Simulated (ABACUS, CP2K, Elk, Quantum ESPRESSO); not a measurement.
GaP: bulk modulus by level of theory

**What was measured.** The bulk modulus of GaP (F-43m) is reported as 87.5 GPa (arxiv:1709.06667). The runs below try to reproduce it.

The structure is cubic, space group F-43m (No. 216). The conventional cell has a = 5.451 Å, b = 5.451 Å, c = 5.451 Å, α = 90.00°, β = 90.00°, γ = 90.00°. Around Ga (site symmetry -43m) lie 4 P at 2.36 Å. P (site symmetry -43m) has 4 Ga at 2.36 Å as nearest neighbours.

| rung | level | program and potentials | cutoff (eV) | k mesh | smearing | spin | core time | chip | bulk modulus (GPa) | miss | notes |
| --- | --- | --- | --- | --- | --- | --- | --- | --- | --- | --- | --- |
| GGA | BP86 | ABACUS, PseudoDojo NC SR 0.5 PBE standard, plane waves | 1102 | 6 × 6 × 6 | fermi-dirac 0.05 | off | - | AMD EPYC 9R45 Zen 5 | 75.0 | -14.3 % | potentials made for PBE; fit through 4 volumes |
| GGA | PBE | CP2K, POTENTIAL_UZH Ga GTH-PBE-q13, P GTH-PBE-q5; TZVP-MOLOPT-PBE-GTH basis | - | 8 × 8 × 8 | fermi-dirac 0.05 | off | - | Arm Neoverse V2 | 75.8 | -13.4 % | atomic basis |
| GGA | BP86 | Quantum ESPRESSO, PseudoDojo 0.4 FR PBE standard | 1088 | 6 × 6 × 6 | fixed | SOC, no magnetisation | 6.7 min | Arm Neoverse V2 | 75.0 | -14.3 % | potentials made for PBE |
| GGA | PBEsol | ABACUS, GBRV ultrasoft 1.5 PBE, plane waves | 544 | 6 × 6 × 6 | fermi-dirac 0.05 | off | - | Intel Xeon Platinum 8259CL Skylake/Cascade Lake | 85.0 | -2.9 % | potentials made for PBE; fit through 4 volumes |
| non-local van der Waals functional | vdW-DF3-opt1 | Quantum ESPRESSO, PseudoDojo 0.4.1 SR PBE standard | 1088 | 8 × 8 × 8 | fermi-dirac 0.05 | off | 10 min | Arm Neoverse V1 | 82.1 | -6.2 % | potentials made for PBE |
| LDA | LDA | Elk, all-electron APW+lo, large basis | - | 8 × 8 × 8 | fermi-dirac 0.05 | off | - | Arm Neoverse V2 | 90.0 | +2.9 % | - |
| GGA + dispersion | revPBE+D3(BJ) | Elk, all-electron APW+lo, large basis | - | 6 × 6 × 6 | fermi-dirac 0.05 | off | - | Arm Neoverse N1 | 86.9 | -0.7 % | - |
| GGA + dispersion | revPBE+D4 | Elk, all-electron APW+lo, large basis | - | 6 × 6 × 6 | fermi-dirac 0.05 | off | - | Arm Neoverse N1 | 88.7 | +1.4 % | - |

Times are single runs on shared hosts and different chips, so they are rough; meshes, cutoffs and the tasks' sizes weigh on the time. Task: equation of state. Smearing widths are in eV. The cell comes from a database and isn't always the measured one. Meshes differ between rows, which moves values too. Meshes are those of the run's cell of 2 atoms unless a note names another. Misses use the values as printed. Runs on faulty files, with rough fits or with known faults for this quantity aren't shown.

By rung: LDA 90.0; GGA 75.0 to 85.0; GGA + dispersion 86.9 to 88.7; non-local van der Waals functional 82.1; GGA in atomic bases 75.8 (GPa). Measured: 87.5 GPa (arxiv:1709.06667). Closest, coarse meshes and atomic bases left aside, is revPBE+D3(BJ) (-0.7 %). The runs are for a static lattice, while measurements hold temperature and zero-point motion.

Quantum ESPRESSO was version 7.5.
